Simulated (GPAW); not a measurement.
## InAs: relaxation of cell and atoms with PBE+D3(BJ)

Crystal: InAs.

```
In As
1.0
     0.00000    3.01800    3.01800
     3.01800    0.00000    3.01800
     3.01800    3.01800    0.00000
In As
1 1
Direct
  0.00000 0.00000 0.00000
  0.75000 0.75000 0.75000
```

```json
{
  "Program": "GPAW 26.7.0",
  "Task": "relaxation of cell and atoms",
  "Functional": "PBE",
  "Dispersion": "D3(BJ)",
  "Potentials or basis": "GPAW PAW data sets (gpaw-data 1.2.1)",
  "Cutoff": "600 eV",
  "Basis": "pw",
  "k mesh": "8 × 8 × 8",
  "Occupations": "fermi-dirac, width 0.05 eV",
  "Spin": "no spin polarisation",
  "Target pressure": "1 GPa",
  "Maxiter": "150",
  "Optimizer": "BFGS",
  "Fmax": "0.02 eV/Å",
  "Max steps": "40",
  "Convergence": "density=1e-05 forces=0.0001"
}
```

| Property | Result |
| --- | --- |
| Relaxed volume | 27.91 Å³/atom |
| Relaxed cell | a = 4.290 Å, b = 4.290 Å, c = 4.290 Å, α = 60.00°, β = 60.00°, γ = 60.00° |
| Space group after relaxing (to 0.05 Å) | F-43m (No. 216) |
| Energy change on relaxing (the enthalpy is what falls) | -4.0 meV/atom |
| Ionic steps | 3 |
| Pressure after relaxing | 1.0 GPa |
| Band gap on the k mesh | none (metal or under the smearing width) |
| Dispersion energy per atom | -0.319 eV |

Step by step:
| step | energy change (eV) | largest force (eV/Å) | pressure (GPa) | volume (Å³) |
| --- | --- | --- | --- | --- |
| 1 | 0.0000 | 0.0000 | 1.96 | 54.98 |
| 2 | -0.0023 | 0.0000 | 1.73 | 55.17 |
| 3 | -0.0079 | 0.0000 | 1.01 | 55.82 |

Final structure:
```xyz
2
Lattice="0.0000 3.0334 3.0334 3.0334 0.0000 3.0334 3.0334 3.0334 0.0000" Properties=species:S:1:pos:R:3 pbc="T T T"
In    0.0000    0.0000    0.0000
As    4.5501    4.5501    4.5501
```

Levels at points of the mesh, in eV from the Fermi level:
| k point | band 6 | band 7 | band 8 | band 9 | band 10 | band 11 | band 12 | band 13 |
| --- | --- | --- | --- | --- | --- | --- | --- | --- |
| (0.00, 0.00, 0.00) | -11.84 | -0.29 | -0.05 | -0.05 | -0.05 | 3.84 | 3.84 | 3.84 |
| (0.50, 0.50, 0.00) | -9.87 | -5.84 | -2.35 | -2.35 | 1.52 | 2.02 | 9.08 | 9.15 |
| (0.50, 0.50, 0.50) | -10.40 | -5.76 | -1.03 | -1.03 | 0.89 | 4.62 | 4.62 | 6.81 |

It took 68 s on 1 thread of Arm Neoverse N1 (shared host), peak memory 0.23 GiB.

Caveat: the real-space grid changes only in steps as the cell moves; pairwise dispersion overbinds metals, which lowers pressure and volume; this crystal is a semiconductor, whose small gap the functional closes, so the metal is an error of the method. Zero-point motion and thermal expansion aren't in these numbers.
